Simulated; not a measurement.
# Two runs on ZnNi

The cell is the one relaxed in the Materials Project (mp-1486), not relaxed further here; entries there can be hypothetical.

First run: DFT, PBEsol, PAW with the program's default frozen-core files, scalar-relativistic.

Command: `dft run input.yaml --threads 1 --pin off --max-ram 2048MiB --backend cpu --events-out ev --progress --plain --runs-dir out` The run took 5 s on 1 thread of AMD EPYC 7R43 64-Core Processor (Zen 3) (shared host), peak memory 0.44 GiB.

```yaml
crystal:
  lattice:
    - [2.889128, 0.0, 0.0]
    - [0.0, 2.889128, 0.0]
    - [0.0, 0.0, 2.889128]
  atoms:
    - { symbol: Zn, position: [0.5, 0.5, 0.5] }
    - { symbol: Ni, position: [0.0, 0.0, 0.0] }
kpoints:
  mp_grid: { grid: [13, 13, 13] }
  band_path:
    path:
      - [0.0, 0.0, 0.0]
      - [0.0, 0.5, 0.0]
      - [0.5, 0.5, 0.0]
      - [0.0, 0.0, 0.0]
      - [0.5, 0.5, 0.5]
      - [0.0, 0.5, 0.0]
      - [0.5, 0.5, 0.5]
      - [0.5, 0.5, 0.0]
    npoints: 5
scf:
  occupations: { method: fermi_dirac, width: 0.08 }
hamiltonian:
  xc: pbesol
  pseudopotentials: { kind: paw }
output:
  forces: true
  stress: true
  eigenvalues: true
  efg: { contact_densities: true }
  write_density: true
  write_potential: true
  elf: true
  volumetric_format: npy
```

Result: converged; pressure -7.55 GPa; no gap on the k mesh; 6 SCF iterations.

Spin polarisation is left out, and whether a magnetic state lies lower isn't shown here.

The input is then changed:

```diff
@@ -8,5 +8,5 @@
     - { symbol: Ni, position: [0.0, 0.0, 0.0] }
 kpoints:
-  mp_grid: { grid: [13, 13, 13] }
+  mp_grid: { grid: [9, 9, 9] }
   band_path:
     path:
@@ -22,4 +22,5 @@
 scf:
   occupations: { method: fermi_dirac, width: 0.08 }
+  eigensolver: { kind: davidson }
 hamiltonian:
   xc: pbesol
@@ -30,7 +31,5 @@
   eigenvalues: true
   efg: { contact_densities: true }
-  write_density: true
-  write_potential: true
-  elf: true
-  volumetric_format: npy
+basis:
+  precision: f64
```

Question: Predict the outcome of the changed run.

Answer: It converged; energy at zero smearing +3.0 meV/atom from the first run; pressure -7.43 GPa; no gap on the k mesh; 6 SCF iterations.

The results part of its log:

```
SCF 1 converged in 6 iterations: F = -9086.376267 eV  dr2 = 4.57e-8
  Residual-converged pass: ⟨swp⟩=4.0  Hψ=2076  notcnv=0  max |occ|·‖R‖ = 6.1e-6 eV (tolerance 6.7e-6 eV)  dr2=4.71e-8  dr2_onsite=4.38e-8  max |Δocc| = 2.6e-9
  greatest PAW one-centre occupation: 1.001 electrons in one spin orbital (limit 2), on the Ni atom at site 1 (counted from 0), in its partial waves of l = 1
NSCF: frozen V_eff on 36 k-points
SCF converged after 6 iterations
Free energy (F): -9086.376267 eV
Harris-Foulkes:  -9086.376267 eV  (|F-HF|=3.05e-8)
Internal energy: -9086.348580 eV  (E = F + TS)
E sigma→0 (E₀):  -9086.362423 eV
Entropy (-TS):   -0.027686 eV (-13.843 meV/atom)
Fermi energy:    14.880439 eV
--- Per-component energies (eV) ---
  E_band       = -236.963536
  E_kinetic    = 416.593298
  E_local      = -5131.293146  (includes V_loc(G=0)·N_el)
  E_nonlocal   = 1252.514693
  E_hartree    = 2155.008628
  E_xc         = -221.163041
  E_vxc        = -163.113012  (∫ρ·V_xc dr)
  E_paw        = -3386.602207  (= ΣΔE_a)
  E_vpaw       = -921.665177  (= ΣTr[D̂ρ^β])
  E_aug_tail   = 0.000203  (compensation charges beyond the density's cutoff)
  E_ewald      = -4172.401653
  E_core_change = 0.994644  (= ΣΔE_core)
  E_smearing   = -0.027686  (= −TS)
  E_closure    = 0.000000  (closes the sum)
  Σ components = -9086.376267   (vs F -9086.376267, Δ=0.00e0)
--- Forces (eV/Å), atoms counted from 1 ---
  atom   1  Zn     0.00000000     0.00000000    -0.00000000
  atom   2  Ni    -0.00000000     0.00000000    -0.00000000
  max |Σ_I F_I| component: 2.90e-29 eV/Å
--- Stress (GPa, compression-positive) ---
       -7.426926      -0.000000       0.000000
       -0.000000      -7.426926       0.000000
        0.000000       0.000000      -7.426926
  P = ⅓ Tr σ = -7.4269 GPa (-74.269 kbar)
--- PAW observables at the nuclei: V_zz in 10²¹ V/m², potentials from the cell's mean, atoms counted from 1 ---
  atom   1  Zn V_zz =    -0.000000   η = 0.0000   by run symmetry: forbidden
            electrostatic potential = -3949.880089 V   contact ρ = 166279.125133 e/Å³
  atom   2  Ni V_zz =    +0.000000   η = 0.0000   by run symmetry: forbidden
            electrostatic potential = -3574.334003 V   contact ρ = 130120.428446 e/Å³
--- Band table (eV; the first three rows and the last of 35) ---
  k-point 0: bands = ["-87.7171", "-48.2662", "-48.2662", "-48.2662", "4.7624", "7.3676", "7.3676", "8.1586", "8.1586", "8.1586", "12.7245", "12.7245", "13.9746", "13.9746", "13.9746", "22.0195", "22.0195", "22.0195", "27.4595"]
  k-point 1: bands = ["-87.7169", "-48.2688", "-48.2660", "-48.2660", "4.9954", "7.3962", "7.4212", "8.1365", "8.1365", "8.1688", "12.7109", "12.7348", "13.8670", "13.8670", "13.9650", "20.3019", "22.4036", "22.4036", "27.5549"]
  k-point 2: bands = ["-87.7165", "-48.2753", "-48.2655", "-48.2655", "5.6699", "7.4698", "7.5761", "8.0809", "8.0809", "8.1948", "12.6735", "12.6752", "13.6182", "13.6182", "13.9406", "17.6060", "23.4775", "23.4775", "27.8465"]
  k-point 34: bands = ["-87.7131", "-48.2837", "-48.2837", "-48.2837", "7.5019", "7.5313", "7.5313", "8.4501", "8.4501", "11.5372", "11.7726", "11.7726", "14.2299", "14.2299", "17.9676", "19.5735", "19.5735", "19.7655", "21.7537"]
```
